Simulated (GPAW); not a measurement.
# ZrS (Fm-3m) in GPAW: single point with PBE

Aim: the single point of ZrS with PBE.

Everything below comes from runs of GPAW 26.7.0. Logs are shortened: lines on timing, memory, paths and dates and some standing lists are left out, and cuts for length are marked. The log counts tension as positive stress, the text compression.

### 1 The crystal as given

Symmetry: Fm-3m, No. 225, cubic system. Conventional cell: a = 5.250 Å, b = 5.250 Å, c = 5.250 Å, α = 90.00°, β = 90.00°, γ = 90.00°. Around Zr (site symmetry m-3m) lie 6 S at 2.62 Å. Around S (site symmetry m-3m) lie 6 Zr at 2.62 Å.

### 2 Single point, PBE

File run.py:

```python
from ase import Atoms
from ase.dft.bandgap import bandgap
from ase.io import write
from ase.units import GPa
from gpaw import GPAW, PW

atoms = Atoms(['Zr', 'S'],
              cell=[[0.0, 2.625, 2.625],
                    [2.625, 0.0, 2.625],
                    [2.625, 2.625, 0.0]],
              scaled_positions=[[0.0, 0.0, 0.0],
                                [0.5, 0.5, 0.5]],
              pbc=True)

calc = GPAW(mode=PW(500),
            xc='PBE',
            kpts={'size': (7, 7, 7), 'gamma': True},
            occupations={'name': 'fermi-dirac', 'width': 0.05},
            nbands=19,
            maxiter=120,
            txt='gpaw.txt')
atoms.calc = calc
energy = atoms.get_potential_energy()
forces = atoms.get_forces()
stress = atoms.get_stress()
calc.write('gs.gpw')
write('result.traj', atoms)
print(f'Energy: {energy:.6f} eV')
print('Forces (eV/A):')
print(forces.round(4))
print('Stress (GPa):', (stress / GPa).round(3))
print('Fermi level:', round(calc.get_fermi_level(), 4), 'eV')
print(f'Gap: {bandgap(calc)[0]:.4f} eV, direct: {bandgap(calc, direct=True)[0]:.4f} eV')
```

Potentials or basis: GPAW PAW data sets (gpaw-data 1.2.1), pw.

Command:

```console
OMP_NUM_THREADS=1 python run.py
```

gpaw.txt:

```text
__  _  _
 | _ |_)|_||  |
 |__||  | ||/\| - 26.7.0

Input parameters:
  mode=PW(ecut=500.0),
  kpts=MonkhorstPack(size=(7, 7, 7), gamma=True),
  maxiter=120,
  nbands=19,
  occupations=Occupations(name='fermi-dirac', width=0.05),
  xc=XC(name='PBE')

Diagonalizing LCAO Hamiltonian
Converting LCAO to pw mode

               S

       Zr

Atoms  # Å, Bohr magnetons
|   | symbol |        x |        y |        z |    initial magnetic moments |
|---|--------|----------|----------|----------|-----------------------------|
| 0 |     Zr | 0.000000 | 0.000000 | 0.000000 | ( 0.0000,  0.0000,  0.0000) |
| 1 |      S | 2.625000 | 2.625000 | 2.625000 | ( 0.0000,  0.0000,  0.0000) |

Unit cell  # Å
| periodic |        x |        y |        z |  lengths |    angles |
|----------|----------|----------|----------|----------|-----------|
|      yes | 0.000000 | 2.625000 | 2.625000 | 3.712311 | 60.000000 |
|      yes | 2.625000 | 0.000000 | 2.625000 | 3.712311 | 60.000000 |
|      yes | 2.625000 | 2.625000 | 0.000000 | 3.712311 | 60.000000 |

Number of symmetries: 48
Symmetry operations  # r_c * U_cc + t_c -> r_c
|    | kind |            matrix            |
|----|------|------------------------------|
|  0 |  σ   |  1, 0, 0,  1, 0,-1,  1,-1, 0 |
|  1 |  C2  |  1, 0, 0,  1,-1, 0,  1, 0,-1 |
|  2 |  E   |  1, 0, 0,  0, 1, 0,  0, 0, 1 |
|  3 |  σ   |  1, 0, 0,  0, 0, 1,  0, 1, 0 |
|  4 |  C4  |  1, 0,-1,  1, 0, 0,  1,-1, 0 |
|  5 |  S6  |  1, 0,-1,  1,-1, 0,  1, 0, 0 |
|  6 |  σ   |  1, 0,-1,  0, 1,-1,  0, 0,-1 |
|  7 |  C3  |  1, 0,-1,  0, 0,-1,  0, 1,-1 |
|  8 |  S6  |  1,-1, 0,  1, 0, 0,  1, 0,-1 |
|  9 |  C4  |  1,-1, 0,  1, 0,-1,  1, 0, 0 |
| 10 |  C3  |  1,-1, 0,  0,-1, 1,  0,-1, 0 |
| 11 |  σ   |  1,-1, 0,  0,-1, 0,  0,-1, 1 |
| 12 |  σ   |  0, 1, 0,  1, 0, 0,  0, 0, 1 |
| 13 |  C4  |  0, 1, 0,  0, 1,-1, -1, 1, 0 |
| 14 |  C3  |  0, 1, 0,  0, 0, 1,  1, 0, 0 |
| 15 |  S6  |  0, 1, 0, -1, 1, 0,  0, 1,-1 |
| 16 |  C2  |  0, 1,-1,  1, 0,-1,  0, 0,-1 |
| 17 |  σ   |  0, 1,-1,  0, 1, 0, -1, 1, 0 |
| 18 |  S4  |  0, 1,-1,  0, 0,-1,  1, 0,-1 |
| 19 |  C4  |  0, 1,-1, -1, 1, 0,  0, 1, 0 |
| 20 |  C3  |  0, 0, 1,  1, 0, 0,  0, 1, 0 |
| 21 |  σ   |  0, 0, 1,  0, 1, 0,  1, 0, 0 |
| 22 |  S6  |  0, 0, 1,  0,-1, 1, -1, 0, 1 |
| 23 |  C4  |  0, 0, 1, -1, 0, 1,  0,-1, 1 |
| 24 |  S4  |  0, 0,-1,  1, 0,-1,  0, 1,-1 |
| 25 |  C3  |  0, 0,-1,  0, 1,-1,  1, 0,-1 |
| 26 |  C2  |  0, 0,-1,  0,-1, 0, -1, 0, 0 |
| 27 |  S6  |  0, 0,-1, -1, 0, 0,  0,-1, 0 |
| 28 |  S4  |  0,-1, 1,  1,-1, 0,  0,-1, 0 |
| 29 |  C4  |  0,-1, 1,  0, 0, 1, -1, 0, 1 |
| 30 |  C2  |  0,-1, 1,  0,-1, 0,  1,-1, 0 |
| 31 |  σ   |  0,-1, 1, -1, 0, 1,  0, 0, 1 |
| 32 |  C3  |  0,-1, 0,  1,-1, 0,  0,-1, 1 |
| 33 |  S6  |  0,-1, 0,  0, 0,-1, -1, 0, 0 |
| 34 |  S4  |  0,-1, 0,  0,-1, 1,  1,-1, 0 |
| 35 |  C2  |  0,-1, 0, -1, 0, 0,  0, 0,-1 |
| 36 |  C2  | -1, 1, 0,  0, 1, 0,  0, 1,-1 |
| 37 |  S6  | -1, 1, 0,  0, 1,-1,  0, 1, 0 |
| 38 |  S4  | -1, 1, 0, -1, 0, 1, -1, 0, 0 |
| 39 |  C3  | -1, 1, 0, -1, 0, 0, -1, 0, 1 |
| 40 |  S6  | -1, 0, 1,  0, 0, 1,  0,-1, 1 |
| 41 |  C2  | -1, 0, 1,  0,-1, 1,  0, 0, 1 |
| 42 |  C3  | -1, 0, 1, -1, 1, 0, -1, 0, 0 |
| 43 |  S4  | -1, 0, 1, -1, 0, 0, -1, 1, 0 |
| 44 |  C2  | -1, 0, 0,  0, 0,-1,  0,-1, 0 |
| 45 |  i   | -1, 0, 0,  0,-1, 0,  0, 0,-1 |
| 46 |  σ   | -1, 0, 0, -1, 1, 0, -1, 0, 1 |
| 47 |  C2  | -1, 0, 0, -1, 0, 1, -1, 1, 0 |

BZ-sampling:
  Number of BZ points: 343
  Number of IBZ points: 20

  Monkhorst-Pack size: [7, 7, 7]
  Monkhorst-Pack shift: [0, 0, 0]

K-points  # in reciprocal-cell coordinates
|     |                                coordinates |     weight |
|-----|--------------------------------------------|------------|
|   0 | (  0.00000000,   0.00000000,   0.00000000) | 0.00291545 |
|   1 | (  0.14285714,   0.14285714,   0.00000000) | 0.01749271 |
|   2 | (  0.14285714,   0.14285714,   0.14285714) | 0.02332362 |
|   3 | (  0.28571429,   0.14285714,   0.14285714) | 0.03498542 |
|   4 | (  0.28571429,   0.28571429,   0.00000000) | 0.01749271 |
|   5 | (  0.28571429,   0.28571429,   0.14285714) | 0.06997085 |
|   6 | (  0.28571429,   0.28571429,   0.28571429) | 0.02332362 |
|   7 | (  0.42857143,  -0.28571429,  -0.28571429) | 0.03498542 |
|   8 | (  0.42857143,   0.28571429,  -0.42857143) | 0.13994169 |
|   9 | (  0.42857143,   0.28571429,  -0.28571429) | 0.06997085 |
| ... |                                            |            |
|  19 | (  0.42857143,   0.42857143,   0.42857143) | 0.02332362 |

Plane wave coefficients: 941
Cutoff: 500.0 eV

Spin-components: 1 (collinear spins)
Bands:           19
Projectors:      11
Spin-degeneracy: 2
Datatype:        complex128

Parallelization:
  kpt:    1
  domain: 1
  band:   1

Density:
  Valence electrons: 18.0
  Components: 1
  Grid points: [20 20 20]
  Charge: 0.0  # |e|

Potential:
  Grid points: [20 20 20]

species:
  Zr:
    name:    Zirconium
    Z:       40.0
    valence: 12
    core:    28
    charge:  0.0  # [|e|]
    compensation charges:
      type: gauss
      rc: 0.40  # [Å]
      lmax: 2
    cutoffs:
      filter: 2.39  # [Å]
      core: 1.59  # [Å]
    projectors
    | kind |    occ | energy [eV] | rcut [Å] |
    |------|--------|-------------|----------|
    |   4s |  2.000 |     -54.478 |    1.323 |
    |   5s |  2.000 |      -4.438 |    1.323 |
    |   4p |  6.000 |     -32.467 |    1.334 |
    |   5p |  0.000 |      -1.470 |    1.334 |
    |   4d |  2.000 |      -3.600 |    1.244 |
    |    d |        |      23.611 |    1.244 |

    Using partial waves for Zr as LCAO basis

  S:
    name:    Sulfur
    Z:       16.0
    valence: 6
    core:    10
    charge:  0.0  # [|e|]
    compensation charges:
      type: gauss
      rc: 0.24  # [Å]
      lmax: 2
    cutoffs:
      filter: 1.77  # [Å]
      core: 1.66  # [Å]
    projectors
    | kind |    occ | energy [eV] | rcut [Å] |
    |------|--------|-------------|----------|
    |   3s |  2.000 |     -17.254 |    0.974 |
    |   3p |  4.000 |      -7.008 |    0.979 |
    |    s |        |       9.957 |    0.974 |
    |    p |        |      20.203 |    0.979 |
    |    d |        |       0.000 |    0.900 |

    Using partial waves for S as LCAO basis

Reference energy: -108751.191133  # eV

eigensolver:
  PPCG
  Converge bands: occupied
  niter=2

density mixing:
  MSR1-Mixer
  Pratt-step length: 0.05
  Maximum mixing coefficient: 0.75
  Old densities: 10
  SVD Regularization: 0.005
  Good broyden scale: 1.0
  Trust region scale: 1.0
  Backstep threshold: 4.0
  History deletion threshold: 6.0
  Fourier metric: weight=20.0, sigma=0.015

occupation numbers:
  Fermi-Dirac:
    width: 0.0500  # eV

poisson solver:
  ecut: 4000.0  # eV

xc functional:
  name: PBE with 2 nearest neighbor stencil

convergence criteria:
- Maximum [total energy] change in last 3 cyles: 0.0005 eV / valence electron
- Maximum integral of absolute [dens]ity change: 0.0001 electrons / valence electron
- Maximum integral of absolute [eigenst]ate change: 4e-08 eV^2 / valence electron
maximum number of iterations: 120

SCF iterations
|iter     | |      energy | eigst |  dens |
|---------|-|-------------|-------|-------|
|iter:   1| |  -14.433509 | +0.29 |       |
|iter:   2| |  -14.409293 | -1.80 | -1.34 |
|iter:   3| |  -14.304194 | -1.90 | -1.38 |
|iter:   4| |  -14.308348 | -3.33 | -1.89 |
|iter:   5| |  -14.310181c| -3.81 | -2.18 |
|iter:   6| |  -14.310191c| -5.46 | -3.30 |
|iter:   7| |  -14.310191c| -6.90 | -4.07c|
|iter:   8| |  -14.310191c| -7.64c| -4.47c|

Converged in 8 steps
Energy contributions relative to reference atoms: (reference = -108751.191133)

Energy contributions:
  Kinetic:           8.030233
  Coulomb:          -8.066586
  Zero:              0.330773
  External:          0.000000
  Xc:              -14.598367
  Entropy:          -0.012488
  Spinorbit:         0.000000
  ----------------------------
  Free energy:     -14.316435
  Extrapolated:    -14.310191

dipole moment: (-19.136133, -19.136133, -19.136133)  # |e|*Ang

Fermi level: 11.245
Eigenvalues  # (at kpt = [0.000, 0.000, 0.000])
| band index |      eig [eV] | occ [0-2] |
|------------|---------------|-----------|
|          0 |       -38.785 |     2.000 |
|        ... |               |           |
|          5 |         7.715 |     2.000 |
|          6 |         7.715 |     2.000 |
|          7 |         7.715 |     2.000 |
|          8 |         9.905 |     2.000 |
|          9 |         9.905 |     2.000 |
|         10 |         9.905 |     2.000 |
|         11 |        10.578 |     2.000 |
|         12 |        10.578 |     2.000 |
|         13 |        13.113 |     0.000 |
|         14 |        18.479 |     0.000 |
|         15 |        23.342 |     0.000 |
|         16 |        23.342 |     0.000 |
|         17 |        23.342 |     0.000 |
|         18 |        27.649 |     0.000 |

No gap
No difference between direct/indirect transitions

Forces  # eV/Ang
|       x |       y |        z |
|---------|---------|----------|
| 0.00000 | 0.00000 |  0.00000 |  # Zr   0
| 0.00000 | 0.00000 | -0.00000 |  # S    1

Stress tensor  # eV/Ang^3
|         x |         y |        z |
|-----------|-----------|----------|
|  0.015688 | -0.000000 | 0.000000 |
| -0.000000 |  0.015688 | 0.000000 |
|  0.000000 |  0.000000 | 0.015688 |

# Writing to gs.gpw (mode='')
```

Run time: 5.8 s. Hardware: 1 thread of Arm Neoverse V2, shared host; peak memory 0.14 GiB.

What came out:

```
Free energy            : -14.3164 eV
Pressure               : -2.5 GPa
Band gap on the k mesh : none (metal or under the smearing width)
```

Levels at points of the mesh, in eV from the Fermi level:
| k point | band 7 | band 8 | band 9 | band 10 | band 11 | band 12 |
| --- | --- | --- | --- | --- | --- | --- |
| (0.00, 0.00, 0.00) | -3.53 | -3.53 | -1.34 | -1.34 | -1.34 | -0.67 |

Caveat: the cutoff is short for stress and forces, so pressures can be off by a GPa or more.
